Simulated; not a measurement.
Debugging a check of PAW against all-electron LAPW of Tl₂S, space group P-3m1 (the DFT code, driven from Python).

Script `paw_lapw_tl2s.py`:
```python
"""PAW against all-electron LAPW for Tl2S."""

import dft as az
from ase import Atoms
import numpy as np


def count_gap(report):
    # lowest empty less highest filled band, counting bands; zero where they overlap
    return max(report.get("gap_by_band_count_ev") or 0.0, 0.0)

atoms = Atoms(
    ["Tl", "Tl", "S"],
    scaled_positions=[
        [1 / 3, 2 / 3, 0.7258],
        [2 / 3, 1 / 3, 0.2742],
        [0.0, 0.0, 0.0],
    ],
    cell=[
        [4.05, 0.0, 0.0],
        [-2.025, 3.5074, 0.0],
        [0.0, 0.0, 6.06333],
    ],
    pbc=True,
)
cell = az.Crystal.from_ase(atoms)

base = (
    cell.calculation()
    .functional("PBE")
    .kpoints(6, 6, 4)
    .occupations("fixed")
    .stress()
    .forces()
    .band_table()
)
variants = {
    "PAW": base.pseudopotentials("paw"),
    "LAPW": base.pseudopotentials("all_electron", lapw=True),
}
# totals differ by the cores that each treatment holds, so compare what does not depend on them
rows = []
for label, variant in variants.items():
    rep = variant.run().report
    levels = np.array(rep["eigenvalues_ev"][0]) - rep["fermi_energy_ev"]
    print(label, "levels at the first k-point near E_F:", np.round(levels[np.abs(levels) < 5], 3))
    rows.append((label, rep["n_electrons"], np.trace(rep["stress_gpa"]) / 3, float(np.abs(rep["forces_ev_ang"]).max()), count_gap(rep)))
for row in rows:
    print("; ".join(f"{name} = {round(v, 4) if isinstance(v, float) else v}" for name, v in zip(["treatment", "electrons in bands", "P GPa", "max force component eV/A", "gap by band count eV"], row)))
```

```console
$ python paw_lapw_tl2s.py
DeckWarning: basis.ecutwfc = 420 eV, auto-derived from the records' recommended cutoffs: set by Tl (normal level)
RunWarning: iter 1: σ=0 fill of 16 bands saw a band overlap (occupied 8.6506 eV > unoccupied 7.8063 eV) — on an unconverged iterate often a transient of an unconverged empty band; one that stands at the close is told there (band_overlap_at_count); if the run [...]
RunWarning: the bands overlap at the fill by count (16 filled at each k-point of a channel): the highest filled level, 8.691605 eV at k-index 0, stands 0.8902 eV over the lowest empty one, 7.801454 eV at k-index 11, so that a fill of the lowest levels lies [...]
PAW levels at the first k-point near E_F: [-2.38  -2.38   0.     0.173  3.272  3.272]
LAPW levels at the first k-point near E_F: [-2.38  -2.38   0.     0.173  3.273  3.273]
treatment = PAW; electrons in bands = 32.0; P GPa = 3.8208; max force component eV/A = 0.1058; gap by band count eV = 0.0
treatment = LAPW; electrons in bands = 84.0; P GPa = 3.8268; max force component eV/A = 0.1068; gap by band count eV = 0.0
```
(Warnings from the package without file and line, shortened, repeats left out.)

The script ran to its end, but the result can't be trusted. Why?

The fault: fixed occupations, though the bands overlap at this level of theory. The correction:

```diff
--- before
+++ after
@@ -31,3 +31,3 @@
     .kpoints(6, 6, 4)
-    .occupations("fixed")
+    .occupations("fermi_dirac", width=0.05)
     .stress()
```

The mended script runs so:

```console
$ python paw_lapw_tl2s.py
DeckWarning: basis.ecutwfc = 420 eV, auto-derived from the records' recommended cutoffs: set by Tl (normal level)
PAW levels at the first k-point near E_F: [-1.614 -1.614  0.768  0.957  4.063  4.063]
LAPW levels at the first k-point near E_F: [-1.615 -1.615  0.768  0.957  4.064  4.064]
treatment = PAW; electrons in bands = 32.0; P GPa = 3.5198; max force component eV/A = 0.1621; gap by band count eV = 0.0
treatment = LAPW; electrons in bands = 84.0; P GPa = 3.5262; max force component eV/A = 0.1629; gap by band count eV = 0.0
```
(Warnings from the package without file and line.)

What to keep in mind:
- The computed bands are complete only to about 3.9 eV above the Fermi level.
- The mesh is modest for a metal, so energies can be off by several to tens of meV an atom and pressures by half a GPa or more; differences at equal mesh fare better.
- A gap by band count of zero or less means overlapping bands, a metal.
- The structure is a deposited one; some such entries were measured under pressure or heat, so a shift against it needn't be the functional's error alone.
- Gaps and levels are Kohn-Sham values on a finite set of k-points, without spin-orbit coupling.
- Pressure is positive in compression; the treatments may keep other shells as core, so totals and counts of electrons can differ.
- Wall time of the script: 24 s on 1 thread of Arm Neoverse V2, on a shared host, peak memory 0.55 GiB.
